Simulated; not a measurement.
# CaO: checking an input

System: CaO, an experimental structure (space group Fm-3m); the cell holds 2 atoms. Source: COD entry 9006744; it may be a high-temperature, high-pressure or metastable form.

The calculation used an electronic-structure code, DFT, PBE, PAW, plane waves, scalar-relativistic.

```yaml
crystal:
  lattice:
    - [0.0, 2.5045, 2.5045]
    - [2.5045, 0.0, 2.5045]
    - [2.5045, 2.5045, 0.0]
  atoms:
    - { symbol: Ca, position: [0.0, 0.0, 0.0] }
    - { symbol: O, position: [0.5, 0.5, 0.5] }
hamiltonian:
  xc: pbe
  pseudopotentials: { kind: paw }
basis:
  ecutwfc: 420
kpoints:
  mp_grid: { grid: [7, 7, 7] }
scf:
  occupations: { method: fermi_dirac, width: 0.02 }
  lower_state_search: "off"
  mixing: { betta: 0.3 }
output:
  forces: true
  stress: true
```

Gaps of semilocal functionals run low against measured ones.

Command:
```sh
dft run input.yaml --threads 2 --pin off --max-ram 5120MiB --backend cpu --events-out ev --progress --plain --runs-dir out
```

Machine: 2 threads of Intel(R) Xeon(R) Processor @ 2.50GHz (Skylake/Cascade Lake), with other jobs on the host.

Problem. Does the program run this input?

Solution. No, it refuses it: YAML parse error: error: line 19 column 13: unknown field `betta`, expected one of algorithm, preconditioner, beta, beta_mag, beta_mag_transverse, tau, ndim, q_tf, eps_inf, rho_ref, vacuum_switching, restart, globalisation, spin_hold, negative_modes [...]

Problem. What has to change?

Solution. The fault: misspelt key scf.mixing.betta. The key is scf.mixing.beta. Without it the same cell converges in 7 iterations, with a gap of 3.73 eV on the k-mesh.
